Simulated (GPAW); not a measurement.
# TePtSe (P3m1) in GPAW: further runs

Aim: see how the results for TePtSe move with the level of theory and the settings. Levels: LDA+U, PBEsol+U. Tasks: single point.

Program: GPAW 26.7.0. These are calculated values, not measurements. Logs are shortened: lines on timing, memory, paths and dates and some standing lists are left out, and cuts for length are marked. The log counts tension as positive stress, the text compression.

### 1 The structure

It takes space group P3m1 (No. 156, trigonal). Conventional cell: a = 3.908 Å, b = 3.908 Å, c = 5.342 Å, α = 90.00°, β = 90.00°, γ = 120.00°. Pt (site symmetry 3m) is surrounded by 3 Se at 2.59 Å and 3 Te at 2.65 Å. Se (site symmetry 3m) is surrounded by 3 Pt at 2.59 Å. Te (site symmetry 3m) has 3 Pt at 2.65 Å as nearest neighbours.

The cell comes from a database or a generator and needn't be the stable form of this composition.

### 2 Single point, LDA+U, collinear spin, random start

Input file run.py:

```python
from ase.dft.bandgap import bandgap
from ase.io import read, write
from ase.units import GPa
from gpaw import GPAW, PW

atoms = read('TePtSe.xyz')
atoms.set_initial_magnetic_moments([0.35, 0.0, 0.0])

calc = GPAW(mode=PW(600),
            xc='LDA',
            kpts={'size': (6, 6, 4), 'gamma': True},
            occupations={'name': 'methfessel-paxton', 'order': 0, 'width': 0.05},
            setups={'Pt': ':d,8.0'},
            nbands=26,
            convergence={'density': 1e-05, 'energy': 1e-05},
            maxiter=150,
            txt='gpaw.txt')
atoms.calc = calc
energy = atoms.get_potential_energy()
forces = atoms.get_forces()
stress = atoms.get_stress()
calc.write('gs.gpw')
write('result.traj', atoms)
print(f'Energy: {energy:.6f} eV')
print('Forces (eV/A):')
print(forces.round(4))
print('Stress (GPa):', (stress / GPa).round(3))
print('Moments:', calc.get_magnetic_moments().round(3))
print('Fermi level:', round(calc.get_fermi_level(), 4), 'eV')
print(f'Gap: {bandgap(calc)[0]:.4f} eV, direct: {bandgap(calc, direct=True)[0]:.4f} eV')
```

Input file TePtSe.xyz:

```xyz
3
Lattice="3.9076678996 0.0000000000 0.0000000000 -1.9538339498 3.3841396706 0.0000000000 0.0000000000 0.0000000000 5.3424151500" Properties=species:S:1:pos:R:3 pbc="T T T"
Pt    -0.0000000002      2.2560931138      5.3022704261
Se     1.9538339500      1.1280465568      4.0329820913
Te     0.0000000000      0.0000000000      1.3495724401
```

Potentials or basis: the program's PAW data sets (release 1.2.1) made for this functional, pw.

Command:

```sh
$ OMP_NUM_THREADS=1 python run.py
```

gpaw.txt:

```text
__  _  _
 | _ |_)|_||  |
 |__||  | ||/\| - 26.7.0

Input parameters:
  mode=PW(ecut=600.0),
  convergence={'density': 1e-05, 'energy': 1e-05},
  kpts=MonkhorstPack(size=(6, 6, 4), gamma=True),
  maxiter=150,
  nbands=26,
  occupations=Occupations(name='methfessel-paxton', order=0, width=0.05),
  setups={'Pt': ':d,8.0'},
  xc=XC(name='LDA')

Diagonalizing LCAO Hamiltonian
Converting LCAO to pw mode

         Pt

             Se

       Te

Atoms  # Å, Bohr magnetons
|   | symbol |         x |        y |        z |    initial magnetic moments |
|---|--------|-----------|----------|----------|-----------------------------|
| 0 |     Pt | -0.000000 | 2.256093 | 5.302270 | ( 0.0000,  0.0000,  0.3500) |
| 1 |     Se |  1.953834 | 1.128047 | 4.032982 | ( 0.0000,  0.0000,  0.0000) |
| 2 |     Te |  0.000000 | 0.000000 | 1.349572 | ( 0.0000,  0.0000,  0.0000) |

Unit cell  # Å
| periodic |         x |        y |        z |  lengths |     angles |
|----------|-----------|----------|----------|----------|------------|
|      yes |  3.907668 | 0.000000 | 0.000000 | 3.907668 |  90.000000 |
|      yes | -1.953834 | 3.384140 | 0.000000 | 3.907668 |  90.000000 |
|      yes |  0.000000 | 0.000000 | 5.342415 | 5.342415 | 120.000000 |

Number of symmetries: 6
Symmetry operations  # r_c * U_cc + t_c -> r_c
|   | kind |            matrix            |
|---|------|------------------------------|
| 0 |  σ   |  1, 1, 0,  0,-1, 0,  0, 0, 1 |
| 1 |  E   |  1, 0, 0,  0, 1, 0,  0, 0, 1 |
| 2 |  C3  |  0, 1, 0, -1,-1, 0,  0, 0, 1 |
| 3 |  σ   |  0,-1, 0, -1, 0, 0,  0, 0, 1 |
| 4 |  σ   | -1, 0, 0,  1, 1, 0,  0, 0, 1 |
| 5 |  C3  | -1,-1, 0,  1, 0, 0,  0, 0, 1 |

BZ-sampling:
  Number of BZ points: 144
  Number of IBZ points: 24

  Monkhorst-Pack size: [6, 6, 4]
  Monkhorst-Pack shift: [0.08333333333333333, 0.08333333333333333, 0.125]

K-points  # in reciprocal-cell coordinates
|     |                                coordinates |     weight |
|-----|--------------------------------------------|------------|
|   0 | (  0.00000000,   0.00000000,   0.00000000) | 0.00694444 |
|   1 | (  0.00000000,   0.00000000,   0.25000000) | 0.01388889 |
|   2 | (  0.00000000,   0.00000000,   0.50000000) | 0.00694444 |
|   3 | (  0.16666667,   0.00000000,  -0.25000000) | 0.04166667 |
|   4 | (  0.16666667,   0.00000000,   0.00000000) | 0.04166667 |
|   5 | (  0.16666667,   0.00000000,   0.25000000) | 0.04166667 |
|   6 | (  0.16666667,   0.00000000,   0.50000000) | 0.04166667 |
|   7 | (  0.33333333,  -0.16666667,   0.00000000) | 0.04166667 |
|   8 | (  0.33333333,  -0.16666667,   0.25000000) | 0.08333333 |
|   9 | (  0.33333333,  -0.16666667,   0.50000000) | 0.04166667 |
| ... |                                            |            |
|  23 | (  0.50000000,   0.50000000,   0.50000000) | 0.02083333 |

Plane wave coefficients: 2398
Cutoff: 600.0 eV

Spin-components: 2 (collinear spins)
Bands:           26
Projectors:      16
Spin-degeneracy: 1
Datatype:        complex128

Parallelization:
  kpt:    1
  domain: 1
  band:   1

Density:
  Valence electrons: 28.0
  Components: 2
  Grid points: [24 24 32]
  Charge: 0.0  # |e|

Potential:
  Grid points: [24 24 32]

species:
  Pt:
    name:    Platinum
    Z:       78.0
    valence: 16
    core:    62
    charge:  0.0  # [|e|]
    Hubbard: {U: 8.0,  # eV
              l: 2,
              scale: True}
    compensation charges:
      type: gauss
      rc: 0.41  # [Å]
      lmax: 2
    cutoffs:
      filter: 2.26  # [Å]
      core: 2.26  # [Å]
    projectors
    | kind |    occ | energy [eV] | rcut [Å] |
    |------|--------|-------------|----------|
    |   6s |  1.000 |      -5.930 |    1.307 |
    |   5p |  6.000 |     -56.318 |    1.371 |
    |   6p |  0.000 |      -0.962 |    1.371 |
    |   5d |  9.000 |      -6.387 |    1.307 |
    |    s |        |      21.281 |    1.307 |
    |    d |        |      20.825 |    1.307 |

    Using partial waves for Pt as LCAO basis

  Se:
    name:    Selenium
    Z:       34.0
    valence: 6
    core:    28
    charge:  0.0  # [|e|]
    compensation charges:
      type: gauss
      rc: 0.27  # [Å]
      lmax: 2
    cutoffs:
      filter: 1.77  # [Å]
      core: 2.67  # [Å]
    projectors
    | kind |    occ | energy [eV] | rcut [Å] |
    |------|--------|-------------|----------|
    |   4s |  2.000 |     -17.472 |    0.847 |
    |   4p |  4.000 |      -6.656 |    1.005 |
    |    s |        |       9.739 |    0.847 |
    |    p |        |      20.555 |    1.005 |
    |    d |        |       0.000 |    0.847 |

    Using partial waves for Se as LCAO basis

  Te:
    name:    Tellurium
    Z:       52.0
    valence: 6
    core:    46
    charge:  0.0  # [|e|]
    compensation charges:
      type: gauss
      rc: 0.36  # [Å]
      lmax: 2
    cutoffs:
      filter: 2.09  # [Å]
      core: 3.17  # [Å]
    projectors
    | kind |    occ | energy [eV] | rcut [Å] |
    |------|--------|-------------|----------|
    |   5s |  2.000 |     -15.337 |    1.180 |
    |   5p |  4.000 |      -6.113 |    1.196 |
    |    s |        |      11.875 |    1.180 |
    |    p |        |      21.098 |    1.196 |
    |    d |        |       0.000 |    1.238 |

    Using partial waves for Te as LCAO basis

Reference energy: -750751.418653  # eV

eigensolver:
  PPCG
  Converge bands: occupied
  niter=2

density mixing:
  MSR1-Mixer
  Pratt-step length: 0.05
  Maximum mixing coefficient: 0.75
  Old densities: 10
  SVD Regularization: 0.005
  Good broyden scale: 1.0
  Trust region scale: 1.0
  Backstep threshold: 4.0
  History deletion threshold: 6.0
  Fourier metric: weight=20.0, sigma=0.015

occupation numbers:
  Methfessel-Paxton:
    width: 0.0500  # eV
    order: 0

poisson solver:
  ecut: 4800.0  # eV

xc functional:
  name: None

convergence criteria:
- Maximum integral of absolute [dens]ity change: 1e-05 electrons / valence electron
- Maximum [total energy] change in last 3 cyles: 1e-05 eV / valence electron
- Maximum integral of absolute [eigenst]ate change: 4e-08 eV^2 / valence electron
maximum number of iterations: 150

SCF iterations
|iter     | |      energy | eigst |  dens |  magmom |
|---------|-|-------------|-------|-------|---------|
|iter:   1| |  -14.352433 | +0.19 |       |  +0.3494|
|iter:   2| |  -14.318272 | -2.21 | -1.19 |  +0.3353|
|iter:   3| |  -14.349901 | -2.10 | -1.22 |  +0.1482|
|iter:   4| |  -14.365201 | -2.99 | -1.64 |  +0.0801|
|iter:   5| |  -14.380197 | -3.80 | -2.11 |  +0.0709|
|iter:   6| |  -14.392730 | -3.56 | -2.39 |  +0.0597|
|iter:   7| |  -14.392935 | -4.74 | -2.69 |  +0.0605|
|iter:   8| |  -14.394012 | -4.60 | -3.01 |  +0.0610|
|iter:   9| |  -14.394058 | -5.79 | -3.45 |  +0.0615|
|iter:  10| |  -14.394071c| -7.02 | -3.71 |  +0.0622|
|iter:  11| |  -14.394082c| -7.55c| -4.11 |  +0.0628|
|iter:  12| |  -14.394096c| -7.22 | -4.13 |  +0.0637|
|iter:  13| |  -14.394108c| -7.25 | -4.26 |  +0.0646|
|iter:  14| |  -14.394116c| -7.41c| -4.42 |  +0.0651|
|iter:  15| |  -14.394116c| -8.50c| -4.78 |  +0.0650|
|iter:  16| |  -14.394117c| -8.13c| -5.24c|  +0.0650|

Converged in 16 steps
Energy contributions relative to reference atoms: (reference = -750751.418653)

Energy contributions:
  Kinetic:          33.542188
  Coulomb:         -30.133065
  Zero:             -1.165531
  External:          0.000000
  Xc:              -16.636730
  Entropy:          -0.001958
  Spinorbit:         0.000000
  ----------------------------
  Free energy:     -14.395096
  Extrapolated:    -14.394117

dipole moment: (-8.289220, -14.578822, 16.685063)  # |e|*Ang

Total magnetic moment: (0.000000, 0.000000, 0.065042)

Local magnetic moments
|        x |        y |         z |
|----------|----------|-----------|
| 0.000000 | 0.000000 |  0.069139 |  # Pt   0
| 0.000000 | 0.000000 |  0.000129 |  # Se   1
| 0.000000 | 0.000000 | -0.004493 |  # Te   2

Fermi level: 7.083
Eigenvalues  # (at kpt = [0.000, 0.000, 0.000])
| band index |      eig [eV] | occ [0-1] |      eig [eV] | occ [0-1] |
|------------|---------------|-----------|---------------|-----------|
|          0 |       -43.759 |     1.000 |       -43.717 |     1.000 |
|        ... |               |           |               |           |
|          5 |        -0.257 |     1.000 |        -0.240 |     1.000 |
|          6 |         0.412 |     1.000 |         0.504 |     1.000 |
|          7 |         0.412 |     1.000 |         0.504 |     1.000 |
|          8 |         1.537 |     1.000 |         1.754 |     1.000 |
|          9 |         1.537 |     1.000 |         1.755 |     1.000 |
|         10 |         3.317 |     1.000 |         3.334 |     1.000 |
|         11 |         6.619 |     1.000 |         6.625 |     1.000 |
|         12 |         6.619 |     1.000 |         6.625 |     1.000 |
|         13 |         7.956 |     0.000 |         7.957 |     0.000 |
|         14 |         8.373 |     0.000 |         8.466 |     0.000 |
|         15 |         8.373 |     0.000 |         8.466 |     0.000 |
|         16 |        10.487 |     0.000 |        10.494 |     0.000 |
|         17 |        11.723 |     0.000 |        11.730 |     0.000 |
|         18 |        14.183 |     0.000 |        14.187 |     0.000 |
|         19 |        14.183 |     0.000 |        14.187 |     0.000 |
|         20 |        17.069 |     0.000 |        17.075 |     0.000 |
|        ... |               |           |               |           |
|         25 |        18.895 |     0.000 |        18.924 |     0.000 |

No gap
No difference between direct/indirect transitions

Forces  # eV/Ang
|       x |       y |        z |
|---------|---------|----------|
| 0.00000 | 0.00000 |  0.07538 |  # Pt   0
| 0.00000 | 0.00000 |  0.19493 |  # Se   1
| 0.00000 | 0.00000 | -0.27031 |  # Te   2

Stress tensor  # eV/Ang^3
|         x |         y |         z |
|-----------|-----------|-----------|
|  0.042142 | -0.000000 | -0.000000 |
| -0.000000 |  0.042142 |  0.000000 |
| -0.000000 |  0.000000 |  0.040214 |

# Writing to gs.gpw (mode='')
```

Run time: 29 s. Hardware: 1 thread of AMD EPYC 9R45 (Zen 5), shared host; peak memory 0.23 GiB.

What came out:

```
Free energy            : -14.3951 eV
Pressure               : -6.6 GPa
Largest force          : 0.270 eV/Å
Band gap on the k mesh : none (metal or under the smearing width)
Net moment             : 0.07 μB per cell
Site moments           : Pt +0.07; Se +0.00; Te -0.00 μB
```

Forces on the atoms (eV/Å):
```
Pt   0.000  0.000  0.075
Se   0.000  0.000  0.195
Te   0.000  0.000 -0.270
```

Stress tensor (GPa, compression positive):
```
-6.75  0.00  0.00
 0.00 -6.75  0.00
 0.00  0.00 -6.44
```

The run has no spin-orbit coupling, so splittings on Pt, Te are missing. The state reached can hang on the start; a lower one may exist.

### 3 Single point, LDA+U, collinear spin, ferromagnetic start

run.py, as its differences from that of step 2:

```diff
@@ -5,4 +5,4 @@
 
-atoms = read('TePtSe.xyz')
-atoms.set_initial_magnetic_moments([0.35, 0.0, 0.0])
+atoms = read('POSCAR')
+atoms.set_initial_magnetic_moments([0.5, 0.0, 0.0])
 
@@ -12,3 +12,3 @@
             occupations={'name': 'methfessel-paxton', 'order': 0, 'width': 0.05},
-            setups={'Pt': ':d,8.0'},
+            setups={'Pt': ':d,5.0'},
             nbands=26,
```

Input file POSCAR:

```
TePtSe
1.0
    3.9076678996      0.0000000000      0.0000000000
   -1.9538339498      3.3841396706      0.0000000000
    0.0000000000      0.0000000000      5.3424151500
Pt Se Te
1 1 1
Direct
    0.3333333333      0.6666666667      0.9924856600
    0.6666666667      0.3333333333      0.7548986700
    0.0000000000      0.0000000000      0.2526146700
```

Potentials or basis: the program's PAW data sets (release 1.2.1) made for this functional, pw.

Command:

```sh
$ OMP_NUM_THREADS=1 python run.py
```

Wall time 24 s (1 thread of AMD EPYC 9R45 (Zen 5), shared host); peak memory 0.23 GiB.

Results (log left out):

```
Free energy            : -15.1870 eV
Pressure               : -6.1 GPa
Largest force          : 0.245 eV/Å
Band gap on the k mesh : none (metal or under the smearing width)
Net moment             : 0.00 μB per cell
```

Forces in eV/Å, atoms in the order of the input:
```
Pt   0.000  0.000  0.049
Se   0.000  0.000  0.196
Te   0.000  0.000 -0.245
```

Stress tensor (GPa, compression positive):
```
-6.10  0.00  0.00
 0.00 -6.10  0.00
 0.00  0.00 -5.96
```

Levels at points of the mesh, in eV from the Fermi level:
Spin up:
```csv
k point,band 11,band 12,band 13,band 14,band 15,band 16,band 17,band 18
"(0.00, 0.00, 0.00)",-3.39,-0.60,-0.60,0.78,1.34,1.34,3.21,4.46
"(0.00, 0.00, 0.50)",-2.63,-1.82,-1.03,-1.03,2.12,2.12,4.65,5.93
"(0.50, 0.50, 0.00)",-3.71,-3.35,-3.11,-3.01,0.33,2.16,4.05,5.64
"(0.50, 0.50, 0.50)",-4.38,-3.87,-2.32,-1.00,0.78,1.24,4.06,4.56
```
Spin down:
```tsv
k point	band 11	band 12	band 13	band 14	band 15	band 16	band 17	band 18
(0.00, 0.00, 0.00)	-3.39	-0.60	-0.60	0.78	1.34	1.34	3.21	4.46
(0.00, 0.00, 0.50)	-2.63	-1.82	-1.03	-1.03	2.12	2.12	4.65	5.93
(0.50, 0.50, 0.00)	-3.71	-3.35	-3.11	-3.01	0.33	2.16	4.05	5.64
(0.50, 0.50, 0.50)	-4.38	-3.87	-2.32	-1.00	0.78	1.24	4.06	4.56
```

### 4 Single point, PBEsol+U, collinear spin, ferromagnetic start

Input file run.py:

```python
from ase import Atoms
from ase.dft.bandgap import bandgap
from ase.io import write
from ase.units import Bohr, GPa
from gpaw import GPAW, PW, setup_paths
from gpaw.elf import elf_from_dft_calculation

setup_paths.insert(0, '.')

atoms = Atoms(['Pt', 'Se', 'Te'],
              cell=[[3.9076678996, 0.0, 0.0],
                    [-1.9538339498, 3.3841396706, 0.0],
                    [0.0, 0.0, 5.34241515]],
              scaled_positions=[[0.3333333333, 0.6666666667, 0.99248566],
                                [0.6666666667, 0.3333333333, 0.75489867],
                                [0.0, 0.0, 0.25261467]],
              pbc=True)
atoms.set_initial_magnetic_moments([0.5, 0.0, 0.0])

calc = GPAW(mode=PW(600),
            xc='PBEsol',
            kpts={'size': (6, 6, 4), 'gamma': True},
            occupations={'name': 'methfessel-paxton', 'order': 0, 'width': 0.05},
            setups={'Pt': ':d,6.0'},
            nbands=26,
            convergence={'density': 1e-05, 'energy': 1e-05},
            maxiter=150,
            txt='gpaw.txt')
atoms.calc = calc
energy = atoms.get_potential_energy()
forces = atoms.get_forces()
stress = atoms.get_stress()
calc.write('gs.gpw')
write('result.traj', atoms)
print(f'Energy: {energy:.6f} eV')
print('Forces (eV/A):')
print(forces.round(4))
print('Stress (GPa):', (stress / GPa).round(3))
print('Moments:', calc.get_magnetic_moments().round(3))
print('Fermi level:', round(calc.get_fermi_level(), 4), 'eV')
print(f'Gap: {bandgap(calc)[0]:.4f} eV, direct: {bandgap(calc, direct=True)[0]:.4f} eV')

# fields on the real-space grid
write('density.cube', atoms, data=calc.get_pseudo_density() * Bohr**3)
write('potential.cube', atoms, data=calc.get_electrostatic_potential())
write('spin.cube', atoms, data=(calc.get_pseudo_density(spin=0) - calc.get_pseudo_density(spin=1)) * Bohr**3)
write('elf.cube', atoms, data=elf_from_dft_calculation(calc).data)
```

Potentials or basis: PAW data sets generated in the run's folder for this functional, pw.

Command:

```sh
$ gpaw-setup -f PBEsol Pt Se Te
$ OMP_NUM_THREADS=1 python run.py
```

It took 31 s on 1 thread of AMD EPYC 9R45 (Zen 5), shared host; peak memory 0.24 GiB.

Results (log left out):

| Item | Value |
| --- | --- |
| Free energy | -13.6495 eV |
| Pressure | -3.9 GPa |
| Largest force | 0.060 eV/Å |
| Band gap on the k mesh | none (metal or under the smearing width) |
| Net moment | 0.00 μB per cell |

Forces on the atoms (eV/Å):
```
Pt   0.000  0.000  0.004
Se   0.000  0.000  0.056
Te   0.000  0.000 -0.060
```

Stress tensor (GPa, compression positive):
```
-3.81  0.00  0.00
 0.00 -3.81  0.00
 0.00  0.00 -4.02
```

Levels at points of the mesh, in eV from the Fermi level:
Spin up:
| k point | band 12 | band 13 | band 14 | band 15 | band 16 | band 17 |
| --- | --- | --- | --- | --- | --- | --- |
| (0.00, 0.00, 0.00) | -0.58 | -0.58 | 0.80 | 1.33 | 1.33 | 3.25 |
| (0.00, 0.00, 0.50) | -1.85 | -1.00 | -1.00 | 2.11 | 2.11 | 4.68 |
| (0.50, 0.50, 0.00) | -3.36 | -3.14 | -2.99 | 0.31 | 2.16 | 4.04 |
| (0.50, 0.50, 0.50) | -3.99 | -2.30 | -0.98 | 0.77 | 1.25 | 4.11 |
Spin down:
```csv
k point,band 12,band 13,band 14,band 15,band 16,band 17
"(0.00, 0.00, 0.00)",-0.58,-0.58,0.80,1.33,1.33,3.25
"(0.00, 0.00, 0.50)",-1.85,-1.00,-1.00,2.11,2.11,4.68
"(0.50, 0.50, 0.00)",-3.36,-3.14,-2.99,0.31,2.16,4.04
"(0.50, 0.50, 0.50)",-3.99,-2.30,-0.98,0.77,1.25,4.11
```

The run has no spin-orbit coupling, so splittings on Pt, Te are missing. The state reached can hang on the start; a lower one may exist.

### 5 Overview

```csv
level,potentials or basis,spin,U,gap on the mesh (eV),pressure (GPa),moment (μB),largest force (eV/Å)
LDA+U,"the program's PAW data sets (release 1.2.1) made for this functional, pw","collinear, random start",Pt d U = 8 eV,none,-6.6,0.07,0.27
LDA+U,"the program's PAW data sets (release 1.2.1) made for this functional, pw","collinear, ferromagnetic start",Pt d U = 5 eV,none,-6.1,0.00,0.25
PBEsol+U,"PAW data sets generated in the run's folder for this functional, pw","collinear, ferromagnetic start",Pt d U = 6 eV,none,-3.9,0.00,0.06
```

Alike in all rows: task single point; cell as given; k mesh 6 × 6 × 4; cutoff (eV) 600; smearing gaussian 0.05 eV.

Total energies depend on the potentials used, so only differences within one code and one set of settings carry meaning.
